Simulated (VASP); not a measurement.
A run of VASP 6.6.1 is set up as follows.

INCAR

```
PREC = Accurate ; ENCUT = 520
EDIFF = 1E-8 ; ISMEAR = -1
SIGMA = 0.02 ; LREAL = F
LASPH = T ; NELM = 60
ALGO = Normal ; ISIF = 2
LWAVE = F ; LCHARG = F
GGA = PE ; LEFG = T
NBANDS = 47
```

Contents of KPOINTS:

```
Automatic mesh
0
Gamma
  5 5 5
```

File POSCAR:

```
K2CaC2O6
1.0
    2.6911000000      1.5537073094      6.0520000000
   -2.6911000000      1.5537073094      6.0520000000
    0.0000000000     -3.1074146188      6.0520000000
K Ca C O
2 1 2 6
Direct
    0.2092700000      0.2092700000      0.2092700000
    0.7907300000      0.7907300000      0.7907300000
    0.0000000000      0.0000000000      0.0000000000
    0.5883100000      0.5883100000      0.5883100000
    0.4116900000      0.4116900000      0.4116900000
    0.7252800000      0.3120000000      0.7252800000
    0.7252800000      0.7252800000      0.3120000000
    0.3120000000      0.7252800000      0.7252800000
    0.2747200000      0.6880000000      0.2747200000
    0.6880000000      0.2747200000      0.2747200000
    0.2747200000      0.2747200000      0.6880000000
```

Potentials or basis: VASP PAW PBE potentials, release 64 (K_sv, Ca_sv, C, O).

Command:

```sh
$ cat potpaw_PBE.64/K_sv/POTCAR potpaw_PBE.64/Ca_sv/POTCAR potpaw_PBE.64/C/POTCAR potpaw_PBE.64/O/POTCAR > POTCAR
$ mpirun -np 1 vasp_std > vasp.out
```

Question: Predict the largest force.

Answer: 1.022 eV/Å.

Question: What does it give for the pressure?

Answer: 4.5 GPa.

Question: Predict the band gap on the k mesh.

Answer: 4.51 eV, direct.

Stress tensor (GPa, compression positive):
```
6.05 0.00 0.00
0.00 6.05 0.00
0.00 0.00 1.51
```

Caveat: an odd mesh through Γ misses points on the zone boundary, where band edges often lie; forces of over 1 eV/Å show positions far from the minimum, so gaps and moduli don't describe the material at rest.

Cost: the VASP run behind this (11 atoms in its input) needed 8.8 min on one MPI rank of Intel Xeon Platinum 8259CL (Skylake/Cascade Lake). The host was shared with other jobs, which can slow a run.
